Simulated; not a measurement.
Does relaxation matter for the field gradients of MgF2 with Sc replacing Mg?

Start: a supercell of MgF2 (rutile type, P4_2/mnm) built from a Materials Project structure (computed, not necessarily an observed phase), with all atoms left at the host's positions.

Space group Pmmm (No. 47); a = 6.5269, b = 6.5269, c = 9.1434 Å.

```
site  Wyckoff  site symmetry       x       y       z
  Sc       1b            mmm  0.5000  0.0000  0.0000
 Mg2       2s            mm2  0.5000  0.0000  0.3333
 Mg4       1e            mmm  0.0000  0.5000  0.0000
 Mg5       2r            mm2  0.0000  0.5000  0.3333
 Mg7       2q            mm2  0.0000  0.0000  0.8333
 Mg9       1c            mmm  0.0000  0.0000  0.5000
Mg10       2t            mm2  0.5000  0.5000  0.8333
Mg12       1h            mmm  0.5000  0.5000  0.5000
 F13       4w            .m.  0.6971  0.0000  0.8333
 F15       2j            2mm  0.6971  0.0000  0.5000
 F16       4x            .m.  0.1971  0.5000  0.8333
 F18       2l            2mm  0.1971  0.5000  0.5000
 F19       2o            m2m  0.5000  0.6971  0.0000
 F20       4v            m..  0.5000  0.6971  0.3333
 F22       2m            m2m  0.0000  0.1971  0.0000
 F23       4u            m..  0.0000  0.1971  0.3333
```

One atom of each set is listed.

Computed with an electronic-structure code: DFT, PBE, plane waves and PAW, scalar-relativistic, 420 eV cutoff, Γ-centred 3×3×2 k-points, Fermi–Dirac smearing 0.01 eV, cell charge +1.

The largest force at the start is 1.4 eV/Å. Relaxing the ions at fixed cell moves them by 0.074 Å at most (atom 2, Mg) and 0.028 Å rms.

| site | moved (Å) | first shell before | first shell after | V_zz before (10²¹ V/m²) | η before |
| --- | --- | --- | --- | --- | --- |
| Sc | 0.000 | 6 F at 1.98–1.99 Å | 6 F at 2.00–2.01 Å | 2.67 | 0.42 |
| Mg2 | 0.074 | 6 F at 1.98–1.99 Å | 6 F at 1.95–2.03 Å | 0.83 | 0.61 |
| Mg4 | 0.000 | 6 F at 1.98–1.99 Å | 6 F at 1.99–2.00 Å | 0.69 | 0.66 |
| Mg5 | 0.006 | 6 F at 1.98–1.99 Å | 6 F at 1.98–2.02 Å | 0.74 | 0.14 |
| Mg9 | 0.000 | 6 F at 1.98–1.99 Å | 6 F at 1.96–2.00 Å | 0.75 | 0.06 |
| Mg12 | 0.000 | 6 F at 1.98–1.99 Å | 6 F at 1.97–2.01 Å | 0.83 | 0.27 |
| F13 | 0.025 | 2 Mg at 1.98–1.99 Å, 1 Sc at 1.99 Å | 2 Mg at 1.98–2.03 Å, 1 Sc at 2.01 Å | -4.45 | 0.46 |
| F15 | 0.017 | 3 Mg at 1.98–1.99 Å | 3 Mg at 1.95–1.96 Å | -5.18 | 0.16 |
| F16 | 0.018 | 3 Mg at 1.98–1.99 Å | 3 Mg at 1.97–2.02 Å | -4.65 | 0.44 |
| F19 | 0.021 | 1 Sc at 1.98 Å, 2 Mg at 1.99 Å | 1 Sc at 2.00 Å, 2 Mg at 2.03 Å | -4.47 | 0.52 |
| F20 | 0.020 | 3 Mg at 1.98–1.99 Å | 3 Mg at 1.96–2.01 Å | -5.21 | 0.28 |

(1) What are V_zz and η after the relaxation?

Results:

(1) 

```tsv
site	V_zz after	η after	change of V_zz
Sc	2.97	0.45	+0.30
Mg2	0.75	0.92	-0.08
Mg4	-0.53	0.92	–
Mg5	0.76	0.10	+0.02
Mg9	0.84	0.16	+0.09
Mg12	0.84	0.74	+0.01
F13	-4.57	0.34	-0.12
F15	-4.97	0.45	+0.21
F16	-4.72	0.44	-0.07
F19	-4.58	0.38	-0.11
F20	-5.16	0.39	+0.05
```

The largest change of V_zz along a kept axis is on Sc, from 2.67 to 2.97. The whole tensor moves most on F15, by 0.79 along its most changed direction. In per cent, |V_zz| changes by +11 on Sc, -9 to +13 on Mg, -4 to +3 on F (all sites that start above 0.5, bar those whose gradient vanishes or changes sign or whose main axis turns by over 40°). Where |V_zz| stays above 0.1 and the axes keep their order, η moves most on Mg12, from 0.27 to 0.74. On Mg5 V_xx and V_yy change places (or their axes turn by over 50°), so the two values of η hide a larger change. On Mg4 the largest principal value lies along another axis in the second run, so the two V_zz can't be compared directly. The table leaves out 5 of the 16 sites, with |V_zz| up to 4.94; their tensors move by 0.31 at most along any direction. The statements above cover all sites.

The defect repeats with the cell of 36 atoms, so it feels its images: sites between two images don't show the values beside a lone defect, and zeros or small values of η there can come from the images' arrangement. F and Mg carry a gradient in the pure host already, so the values there aren't the defect's effect alone. A uniform background compensates the cell's charge. The cell keeps the host's lattice, where the PBE pressure is 8 GPa (in a charged cell this depends on the convention for the mean potential).
Before: The neighbours have not yet relaxed around the defect (largest force 1.4 eV/Å), so a real crystal will differ.
After: The relaxation keeps the site symmetry mmm of the start, so the impurity can't leave its site; a start off the site could end lower.

Run times: of two timed runs behind this (inputs of 36 atoms), the shorter needed 28 s of wall time and the longer 62 s, on one thread of AMD EPYC 9R45 (Zen 5). Launch command: `dft run input.yaml --threads 1 --pin off --max-ram 3072MiB --backend cpu --events-out ev --progress --plain --runs-dir out`. The machines were shared, and the program was a development build.
